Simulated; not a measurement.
KNaCl2: ab initio molecular dynamics

Method: DFT PBE, scalar-relativistic, plane waves, PAW. Settings: plane waves to 420 eV, k-mesh 2×2×2 (shifted by 0.5, 0.5, 0.5 steps), Fermi–Dirac smearing 0.039 eV. The mesh is coarse. No spin polarisation.

16 atoms, starting at 1.01 times the perfect crystal's volume (space group R-3m, the cell as given, not relaxed at this level); constant energy, velocities drawn at 450 K, fixed cell; 46 steps of 1.5 fs. The run is short and not equilibrated.

First frame:

```
K Na Cl
1.0
    -8.37301    0.00000    0.00000
    -4.18650    7.25124    0.00000
    -4.18650    2.41708   -6.97258
K Na Cl
4 4 8
Direct
  0.00000 0.50000 0.50000
  0.00000 0.00000 0.50000
  0.50000 0.50000 0.50000
  0.50000 0.00000 0.50000
  0.50000 0.00000 0.00000
  0.50000 0.50000 0.00000
  0.00000 0.00000 0.00000
  0.00000 0.50000 0.00000
  0.24047 0.74047 0.77860
  0.24047 0.24047 0.77860
  0.74047 0.74047 0.77860
  0.74047 0.24047 0.77860
  0.75953 0.25953 0.22140
  0.75953 0.75953 0.22140
  0.25953 0.25953 0.22140
  0.25953 0.75953 0.22140
```

```yaml
Mean_temperature_over_the_second_half: 120 K
Mean_pressure_over_the_second_half_kinetic_part_included: 1.7 GPa
Mean_potential_energy_above_the_perfect_crystal_as_given_at_volume_ratio_1;_besides_heat_the_difference_comes_from_the_crystal's_own_pressure_of_1.1_GPa;_its_own_run_had_another_smearing_without_effect_beside_its_gap: 38 meV/atom
Drift_of_the_conserved_energy_over_the_run: 0.014 meV/atom
Mean-square_drift_of_Cl_from_first_to_last_step_mean_shift_of_all_atoms_removed: 0.06 Å²
Mean-square_drift_of_K_from_first_to_last_step_mean_shift_of_all_atoms_removed: 0.05 Å²
Mean-square_drift_of_Na_from_first_to_last_step_mean_shift_of_all_atoms_removed: 0.09 Å²
```

Pair distribution functions g(r), second half of the run, up to half the cell's height:

```tsv
r (Å)	Cl-K	Cl-Na
2.55	0.0	0.0
2.65	0.0	6.9
2.75	0.0	4.2
2.85	3.2	6.6
2.95	7.3	4.9
3.05	7.4	2.7
3.15	4.5	2.4
3.25	1.8	1.3
3.35	1.1	0.7
```

Along the run (potential energy from its first value; pressure with the kinetic part):

```csv
t (fs),T (K),ΔE_pot (meV/atom),P (GPa)
0.0,450,0.0,1.1
1.5,450,0.0,1.1
3.0,448,0.3,1.1
4.5,445,0.6,1.1
6.0,441,1.1,1.1
7.5,435,1.8,1.1
9.0,429,2.6,1.1
10.5,421,3.5,1.1
12.0,413,4.5,1.2
13.5,403,5.7,1.2
15.0,393,7.0,1.2
16.5,381,8.3,1.2
18.0,369,9.8,1.2
19.5,356,11.3,1.3
21.0,343,13.0,1.3
22.5,329,14.6,1.3
24.0,315,16.3,1.4
25.5,301,18.1,1.4
27.0,286,19.9,1.4
28.5,271,21.7,1.4
30.0,257,23.4,1.5
31.5,242,25.2,1.5
33.0,228,27.0,1.5
34.5,214,28.7,1.6
36.0,200,30.3,1.6
37.5,187,31.9,1.6
39.0,174,33.5,1.6
40.5,162,34.9,1.6
42.0,151,36.3,1.7
43.5,140,37.5,1.7
45.0,131,38.7,1.7
46.5,122,39.8,1.7
48.0,114,40.7,1.7
49.5,107,41.5,1.7
51.0,101,42.3,1.8
52.5,96,42.9,1.8
54.0,92,43.3,1.8
55.5,89,43.7,1.8
57.0,87,44.0,1.8
58.5,86,44.1,1.8
60.0,86,44.2,1.8
61.5,86,44.1,1.8
63.0,87,44.0,1.8
64.5,89,43.7,1.8
66.0,92,43.4,1.8
67.5,95,43.0,1.8
69.0,99,42.6,1.8
```

Wall times with 16 atoms in the input: PBE single point, 3.5 s; PBE dynamics run, 1.8 min. They ran on 4 threads (processor not recorded). Launch command: `dft run input.yaml --threads 4 --pin off --max-ram 5120MiB --backend cpu --events-out ev --progress --plain --runs-dir out`. The times give a sense of scale, and aren't a controlled comparison. The program was a development build.
